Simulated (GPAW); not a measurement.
# Cu3Pd (P4/mmm) in GPAW: convergence with bands over the usual count

Aim: find how far bands over the usual count must go before the results for Cu3Pd settle, at PBE. This setting moves, with any that are tied to it; all else stays.

Program: GPAW 26.7.0. These are calculated values, not measurements. Logs are shortened: lines on timing, memory, paths and dates and some standing lists are left out, and cuts for length are marked. The log counts tension as positive stress, the text compression.

### 1 The crystal as given

Symmetry: P4/mmm, No. 123, tetragonal system. The conventional cell has a = 3.697 Å, b = 3.697 Å, c = 3.659 Å, α = 90.00°, β = 90.00°, γ = 90.00°. Pd (site symmetry 4/mmm) has 12 Cu at 2.60 to 2.61 Å as nearest neighbours. Around Cu (site symmetry 4/mmm) lie 8 Cu at 2.60 Å and 4 Pd at 2.61 Å. Cu (site symmetry mmm) has 4 Pd at 2.60 Å and 8 Cu at 2.60 to 2.61 Å as nearest neighbours.

### 2 With bands over the usual count 0.72

File run.py:

```python
from ase.dft.bandgap import bandgap
from ase.io import read, write
from ase.units import GPa
from gpaw import GPAW, PW

atoms = read('POSCAR')

calc = GPAW(mode=PW(600),
            xc='PBE',
            kpts={'size': (5, 5, 5), 'gamma': True},
            occupations={'name': 'fermi-dirac', 'width': 0.05},
            nbands=33,
            convergence={'density': 1e-05, 'energy': 1e-05},
            maxiter=100,
            txt='gpaw.txt')
atoms.calc = calc
energy = atoms.get_potential_energy()
forces = atoms.get_forces()
stress = atoms.get_stress()
calc.write('gs.gpw')
write('result.traj', atoms)
print(f'Energy: {energy:.6f} eV')
print('Forces (eV/A):')
print(forces.round(4))
print('Stress (GPa):', (stress / GPa).round(3))
print('Fermi level:', round(calc.get_fermi_level(), 4), 'eV')
print(f'Gap: {bandgap(calc)[0]:.4f} eV, direct: {bandgap(calc, direct=True)[0]:.4f} eV')
```

File POSCAR:

```
Cu3Pd
1.0
    3.6970000000      0.0000000000      0.0000000000
    0.0000000000      3.6970000000      0.0000000000
    0.0000000000      0.0000000000      3.6590000000
Pd Cu
1 3
Direct
    0.0000000000      0.0000000000      0.0000000000
    0.5000000000      0.5000000000      0.0000000000
    0.5000000000      0.0000000000      0.5000000000
    0.0000000000      0.5000000000      0.5000000000
```

Potentials or basis: GPAW PAW data sets (gpaw-data 1.2.1), pw.

Command:

```bash
OMP_NUM_THREADS=1 python run.py
```

gpaw.txt:

```text
__  _  _
 | _ |_)|_||  |
 |__||  | ||/\| - 26.7.0

Input parameters:
  mode=PW(ecut=600.0),
  convergence={'density': 1e-05, 'energy': 1e-05},
  kpts=MonkhorstPack(size=(5, 5, 5), gamma=True),
  maxiter=100,
  nbands=33,
  occupations=Occupations(name='fermi-dirac', width=0.05),
  xc=XC(name='PBE')

Diagonalizing LCAO Hamiltonian
Converting LCAO to pw mode
   .--------.
  /|        |
 * |        |
 |Cu        |
 | .-Cu-----.
 |/    Cu  /
 Pd-------*

Atoms  # Å, Bohr magnetons
|   | symbol |        x |        y |        z |    initial magnetic moments |
|---|--------|----------|----------|----------|-----------------------------|
| 0 |     Pd | 0.000000 | 0.000000 | 0.000000 | ( 0.0000,  0.0000,  0.0000) |
| 1 |     Cu | 1.848500 | 1.848500 | 0.000000 | ( 0.0000,  0.0000,  0.0000) |
| 2 |     Cu | 1.848500 | 0.000000 | 1.829500 | ( 0.0000,  0.0000,  0.0000) |
| 3 |     Cu | 0.000000 | 1.848500 | 1.829500 | ( 0.0000,  0.0000,  0.0000) |

Unit cell  # Å
| periodic |        x |        y |        z |  lengths |    angles |
|----------|----------|----------|----------|----------|-----------|
|      yes | 3.697000 | 0.000000 | 0.000000 | 3.697000 | 90.000000 |
|      yes | 0.000000 | 3.697000 | 0.000000 | 3.697000 | 90.000000 |
|      yes | 0.000000 | 0.000000 | 3.659000 | 3.659000 | 90.000000 |

Number of symmetries: 16
Symmetry operations  # r_c * U_cc + t_c -> r_c
|    | kind |            matrix            |
|----|------|------------------------------|
|  0 |  E   |  1, 0, 0,  0, 1, 0,  0, 0, 1 |
|  1 |  σ   |  1, 0, 0,  0, 1, 0,  0, 0,-1 |
|  2 |  σ   |  1, 0, 0,  0,-1, 0,  0, 0, 1 |
|  3 |  C2  |  1, 0, 0,  0,-1, 0,  0, 0,-1 |
|  4 |  σ   |  0, 1, 0,  1, 0, 0,  0, 0, 1 |
|  5 |  C2  |  0, 1, 0,  1, 0, 0,  0, 0,-1 |
|  6 |  C4  |  0, 1, 0, -1, 0, 0,  0, 0, 1 |
|  7 |  S4  |  0, 1, 0, -1, 0, 0,  0, 0,-1 |
|  8 |  C4  |  0,-1, 0,  1, 0, 0,  0, 0, 1 |
|  9 |  S4  |  0,-1, 0,  1, 0, 0,  0, 0,-1 |
| 10 |  σ   |  0,-1, 0, -1, 0, 0,  0, 0, 1 |
| 11 |  C2  |  0,-1, 0, -1, 0, 0,  0, 0,-1 |
| 12 |  σ   | -1, 0, 0,  0, 1, 0,  0, 0, 1 |
| 13 |  C2  | -1, 0, 0,  0, 1, 0,  0, 0,-1 |
| 14 |  C2  | -1, 0, 0,  0,-1, 0,  0, 0, 1 |
| 15 |  i   | -1, 0, 0,  0,-1, 0,  0, 0,-1 |

BZ-sampling:
  Number of BZ points: 125
  Number of IBZ points: 18

  Monkhorst-Pack size: [5, 5, 5]
  Monkhorst-Pack shift: [0, 0, 0]

K-points  # in reciprocal-cell coordinates
|     |                                coordinates |     weight |
|-----|--------------------------------------------|------------|
|   0 | (  0.00000000,   0.00000000,   0.00000000) | 0.00800000 |
|   1 | (  0.00000000,   0.00000000,   0.20000000) | 0.01600000 |
|   2 | (  0.00000000,   0.00000000,   0.40000000) | 0.01600000 |
|   3 | (  0.20000000,   0.00000000,   0.00000000) | 0.03200000 |
|   4 | (  0.20000000,   0.00000000,   0.20000000) | 0.06400000 |
|   5 | (  0.20000000,   0.00000000,   0.40000000) | 0.06400000 |
|   6 | (  0.20000000,   0.20000000,   0.00000000) | 0.03200000 |
|   7 | (  0.20000000,   0.20000000,   0.20000000) | 0.06400000 |
|   8 | (  0.20000000,   0.20000000,   0.40000000) | 0.06400000 |
|   9 | (  0.40000000,   0.00000000,   0.00000000) | 0.03200000 |
| ... |                                            |            |
|  17 | (  0.40000000,   0.40000000,   0.40000000) | 0.06400000 |

Plane wave coefficients: 1703
Cutoff: 600.0 eV

Spin-components: 1 (collinear spins)
Bands:           33
Projectors:      24
Spin-degeneracy: 2
Datatype:        complex128

Parallelization:
  kpt:    1
  domain: 1
  band:   1

Density:
  Valence electrons: 49.0
  Components: 1
  Grid points: [21 21 21]
  Charge: 0.0  # |e|

Potential:
  Grid points: [21 21 21]

species:
  Pd:
    name:    Palladium
    Z:       46.0
    valence: 16
    core:    30
    charge:  0.0  # [|e|]
    compensation charges:
      type: gauss
      rc: 0.38  # [Å]
      lmax: 2
    cutoffs:
      filter: 2.38  # [Å]
      core: 2.28  # [Å]
    projectors
    | kind |    occ | energy [eV] | rcut [Å] |
    |------|--------|-------------|----------|
    |   5s |  0.000 |      -3.315 |    1.228 |
    |   4p |  6.000 |     -51.209 |    1.360 |
    |   5p |  0.000 |      -0.314 |    1.360 |
    |   4d | 10.000 |      -4.047 |    1.228 |
    |    s |        |      23.896 |    1.228 |
    |    d |        |      23.165 |    1.228 |

    Using partial waves for Pd as LCAO basis

  Cu:
    name:    Copper
    Z:       29.0
    valence: 11
    core:    18
    charge:  0.0  # [|e|]
    compensation charges:
      type: gauss
      rc: 0.33  # [Å]
      lmax: 2
    cutoffs:
      filter: 2.06  # [Å]
      core: 2.43  # [Å]
    projectors
    | kind |    occ | energy [eV] | rcut [Å] |
    |------|--------|-------------|----------|
    |   4s |  1.000 |      -4.609 |    1.164 |
    |   4p |  0.000 |      -0.698 |    1.164 |
    |   3d | 10.000 |      -5.039 |    1.058 |
    |    s |        |      22.603 |    1.164 |
    |    p |        |      26.513 |    1.164 |
    |    d |        |      22.172 |    1.058 |

    Using partial waves for Cu as LCAO basis

Reference energy: -272291.846241  # eV

eigensolver:
  PPCG
  Converge bands: occupied
  niter=2

density mixing:
  MSR1-Mixer
  Pratt-step length: 0.05
  Maximum mixing coefficient: 0.75
  Old densities: 10
  SVD Regularization: 0.005
  Good broyden scale: 1.0
  Trust region scale: 1.0
  Backstep threshold: 4.0
  History deletion threshold: 6.0
  Fourier metric: weight=20.0, sigma=0.015

occupation numbers:
  Fermi-Dirac:
    width: 0.0500  # eV

poisson solver:
  ecut: 4800.0  # eV

xc functional:
  name: PBE with 2 nearest neighbor stencil

convergence criteria:
- Maximum integral of absolute [dens]ity change: 1e-05 electrons / valence electron
- Maximum [total energy] change in last 3 cyles: 1e-05 eV / valence electron
- Maximum integral of absolute [eigenst]ate change: 4e-08 eV^2 / valence electron
maximum number of iterations: 100

SCF iterations
|iter     | |      energy | eigst |  dens |
|---------|-|-------------|-------|-------|
|iter:   1| |  -19.197328 | +0.24 |       |
|iter:   2| |  -17.847936 | -1.76 | -0.92 |
|iter:   3| |  -15.807446 | -0.81 | -1.00 |
|iter:   4| |  -15.342706 | -1.75 | -1.50 |
|iter:   5| |  -15.317811 | -3.41 | -2.01 |
|iter:   6| |  -15.299401 | -3.43 | -2.11 |
|iter:   7| |  -15.294168 | -3.86 | -2.45 |
|iter:   8| |  -15.294087 | -5.51 | -3.29 |
|iter:   9| |  -15.294086c| -5.80 | -3.58 |
|iter:  10| |  -15.294084c| -7.30 | -4.11 |
|iter:  11| |  -15.294083c| -7.59c| -4.45 |
|iter:  12| |  -15.294083c| -8.17c| -5.30c|

Converged in 12 steps
Energy contributions relative to reference atoms: (reference = -272291.846241)

Energy contributions:
  Kinetic:         -30.859810
  Coulomb:          19.430287
  Zero:             -0.004769
  External:          0.000000
  Xc:               -3.853900
  Entropy:          -0.011782
  Spinorbit:         0.000000
  ----------------------------
  Free energy:     -15.299974
  Extrapolated:    -15.294083

dipole moment: (-19.006027, -19.006027, -18.811045)  # |e|*Ang

Fermi level: 8.566
Eigenvalues  # (at kpt = [0.000, 0.000, 0.000])
| band index |      eig [eV] | occ [0-2] |
|------------|---------------|-----------|
|          0 |       -41.553 |     2.000 |
|        ... |               |           |
|         16 |         7.182 |     2.000 |
|         17 |         7.193 |     2.000 |
|         18 |         7.193 |     2.000 |
|         19 |         7.548 |     2.000 |
|         20 |         7.558 |     2.000 |
|         21 |         7.961 |     2.000 |
[... 9 lines left out ...]
|         31 |        20.561 |     0.000 |
|         32 |        20.670 |     0.000 |

No gap
No difference between direct/indirect transitions

Forces  # eV/Ang
|        x |        y |       z |
|----------|----------|---------|
| -0.00000 | -0.00000 | 0.00000 |  # Pd   0
| -0.00000 |  0.00000 | 0.00000 |  # Cu   1
|  0.00000 | -0.00000 | 0.00000 |  # Cu   2
| -0.00000 |  0.00000 | 0.00000 |  # Cu   3

Stress tensor  # eV/Ang^3
|         x |         y |         z |
|-----------|-----------|-----------|
| -0.036369 |  0.000000 |  0.000000 |
|  0.000000 | -0.036369 |  0.000000 |
|  0.000000 |  0.000000 | -0.036879 |

# Writing to gs.gpw (mode='')
```

stdout:

```text
Energy: -15.294083 eV
Forces (eV/A):
[[-0. -0.  0.]
 [-0.  0.  0.]
 [ 0. -0.  0.]
 [-0.  0.  0.]]
Stress (GPa): [-5.827 -5.827 -5.909  0.     0.     0.   ]
Fermi level: 8.5659 eV
Gap: 0.0000 eV, direct: 0.0000 eV
```

It took 22 s on 1 thread of Arm Neoverse V2, shared host; peak memory 0.17 GiB.

Results:

```yaml
Free_energy: -15.3000 eV
Pressure: 5.9 GPa
Band_gap_on_the_k_mesh: none (metal or under the smearing width)
```

### 3 With bands over the usual count 0.8

run.py: that of step 2 with these lines changed.

```diff
@@ -11,3 +11,3 @@
             occupations={'name': 'fermi-dirac', 'width': 0.05},
-            nbands=33,
+            nbands=36,
             convergence={'density': 1e-05, 'energy': 1e-05},
```

POSCAR is that of step 2.

Potentials or basis: GPAW PAW data sets (gpaw-data 1.2.1), pw.

Command:

```bash
OMP_NUM_THREADS=1 python run.py
```

Wall time 23 s (1 thread of Arm Neoverse V2, shared host); peak memory 0.17 GiB.

It converged, with:

* Free energy: -15.3000 eV
* Pressure: 5.9 GPa
* Band gap on the k mesh: none (metal or under the smearing width)

### 4 With bands over the usual count 0.9

run.py: that of step 3 with these lines changed.

```diff
@@ -11,3 +11,3 @@
             occupations={'name': 'fermi-dirac', 'width': 0.05},
-            nbands=36,
+            nbands=41,
             convergence={'density': 1e-05, 'energy': 1e-05},
```

POSCAR is that of step 3.

Command:

```bash
OMP_NUM_THREADS=1 python run.py
```

Wall time 26 s (1 thread of Arm Neoverse V2, shared host); peak memory 0.17 GiB.

It converged, with:

| Property | Result |
| --- | --- |
| Free energy | -15.3000 eV |
| Pressure | 5.9 GPa |
| Band gap on the k mesh | none (metal or under the smearing width) |

### 5 With bands over the usual count 1

run.py: that of step 4 with these lines changed.

```diff
@@ -11,3 +11,3 @@
             occupations={'name': 'fermi-dirac', 'width': 0.05},
-            nbands=41,
+            nbands=45,
             convergence={'density': 1e-05, 'energy': 1e-05},
```

POSCAR is that of step 4.

Command:

```bash
OMP_NUM_THREADS=1 python run.py
```

Wall time 30 s (1 thread of Arm Neoverse V2, shared host); peak memory 0.17 GiB.

Results (log left out):

- Free energy: -15.3000 eV
- Pressure: 5.9 GPa
- Band gap on the k mesh: none (metal or under the smearing width)

### 6 With bands over the usual count 1.3

run.py: that of step 5 with these lines changed.

```diff
@@ -11,3 +11,3 @@
             occupations={'name': 'fermi-dirac', 'width': 0.05},
-            nbands=45,
+            nbands=59,
             convergence={'density': 1e-05, 'energy': 1e-05},
```

POSCAR is that of step 5.

Potentials or basis: GPAW PAW data sets (gpaw-data 1.2.1), pw.

Command:

```bash
OMP_NUM_THREADS=1 python run.py
```

It took 43 s on 1 thread of Arm Neoverse V2, shared host; peak memory 0.18 GiB.

The run converged. Its results:

| Quantity | Value |
| --- | --- |
| Free energy | -15.3000 eV |
| Pressure | 5.9 GPa |
| Band gap on the k mesh | none (metal or under the smearing width) |

### 7 With bands over the usual count 1.7

run.py: that of step 6 with these lines changed.

```diff
@@ -11,3 +11,3 @@
             occupations={'name': 'fermi-dirac', 'width': 0.05},
-            nbands=59,
+            nbands=76,
             convergence={'density': 1e-05, 'energy': 1e-05},
```

POSCAR is that of step 6.

Command:

```bash
OMP_NUM_THREADS=1 python run.py
```

Run time: 59 s. Hardware: 1 thread of Arm Neoverse V2, shared host; peak memory 0.19 GiB.

Results (log left out):

* Free energy: -15.3000 eV
* Pressure: 5.9 GPa
* Band gap on the k mesh: none (metal or under the smearing width)

### 8 With bands over the usual count 2.5

run.py: that of step 7 with these lines changed.

```diff
@@ -11,3 +11,3 @@
             occupations={'name': 'fermi-dirac', 'width': 0.05},
-            nbands=76,
+            nbands=112,
             convergence={'density': 1e-05, 'energy': 1e-05},
```

POSCAR is that of step 7.

Command:

```bash
OMP_NUM_THREADS=1 python run.py
```

Run time: 86 s. Hardware: 1 thread of Arm Neoverse V2, shared host; peak memory 0.21 GiB.

It converged, with:

```yaml
Free_energy: -15.3000 eV
Pressure: 5.9 GPa
Band_gap_on_the_k_mesh: none (metal or under the smearing width)
```

### 9 Summary

```
bands over the usual count  energy less the tightest run, at zero smearing (meV/atom)  SCF cycles  CPU time (s)  peak memory (GiB)
                      0.72                                                       0.00          12            22               0.17
                       0.8                                                       0.00          12            23               0.17
                       0.9                                                       0.00          12            26               0.17
                         1                                                       0.00          13            30               0.17
                       1.3                                                       0.00          14            43               0.18
                       1.7                                                       0.00          15            59               0.19
                       2.5                                                       0.00          15            86               0.21
```

Against the tightest run, the energy stays within 1 meV/atom from 0.72 on. The tightest run that finished is the yardstick and may itself not be fully converged.

Caveats: with these Cu and Au data sets, volumes or pressures lay over 1.5 % or 2 GPa off other programs in two to four cells of ten.
